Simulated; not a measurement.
Computed with an electronic-structure code, DFT PBE, scalar-relativistic, plane waves, PAW. Settings: cutoff 420 eV, Γ-centred meshes spaced at most about 0.3 Å⁻¹ (2π included), Gaussian smearing. No spin polarisation.

Temperature and zero-point effects are left out.

Two relaxed structures of Bi₂Se₃:

A.

```cif
data_structure
_symmetry_space_group_name_H-M 'R-3m:H'
_symmetry_Int_Tables_number 166
_cell_length_a 4.1905
_cell_length_b 4.1905
_cell_length_c 31.3985
_cell_angle_alpha 90.000
_cell_angle_beta 90.000
_cell_angle_gamma 120.000
_cell_volume 477.51
loop_
_atom_site_label
_atom_site_type_symbol
_atom_site_symmetry_multiplicity
_atom_site_Wyckoff_symbol
_atom_site_fract_x
_atom_site_fract_y
_atom_site_fract_z
_atom_site_occupancy
Bi1 Bi 6 c 0.66667 0.33333 0.72877 1
Se1 Se 3 a 0.00000 0.00000 0.00000 1
Se2 Se 6 c 0.33333 0.66667 0.88820 1
```

B.

```cif
data_structure
_symmetry_space_group_name_H-M 'R-3c:H'
_symmetry_Int_Tables_number 167
_cell_length_a 7.5147
_cell_length_b 7.5147
_cell_length_c 19.7999
_cell_angle_alpha 90.000
_cell_angle_beta 90.000
_cell_angle_gamma 120.000
_cell_volume 968.31
loop_
_atom_site_label
_atom_site_type_symbol
_atom_site_symmetry_multiplicity
_atom_site_Wyckoff_symbol
_atom_site_fract_x
_atom_site_fract_y
_atom_site_fract_z
_atom_site_occupancy
Bi1 Bi 12 c 0.66667 0.33333 0.18105 1
Se1 Se 18 e 0.37248 0.03914 0.08333 1
```

Question: Which is lower in energy, and by how much?

Answer: A is lower, by 61 meV/atom. A has the tetradymite type, space group R-3m (No. 166), 31.8 Å³/atom and a gap of 0.69 eV on its mesh; B has the corundum type, space group R-3c (No. 167), 32.3 Å³/atom and a gap of 0.84 eV. Counting Se atoms around Bi (those within 1.25 times the shortest such distance or 1.15 times the sum of covalent radii), A and B both have Bi 6. Origin: A, reached from a cell as deposited in COD, among other starts; B, invented.

No dispersion correction is applied, so the spacing and binding between layers, chains or molecules are poorly described (R-3m), and this can change margins and order among such cells. These runs have no spin–orbit coupling, which can matter for Bi. Kohn–Sham gaps at this level usually fall short of measured ones. The missing spin–orbit coupling can work the other way here. Cells relaxed within their symmetry can be saddle points.
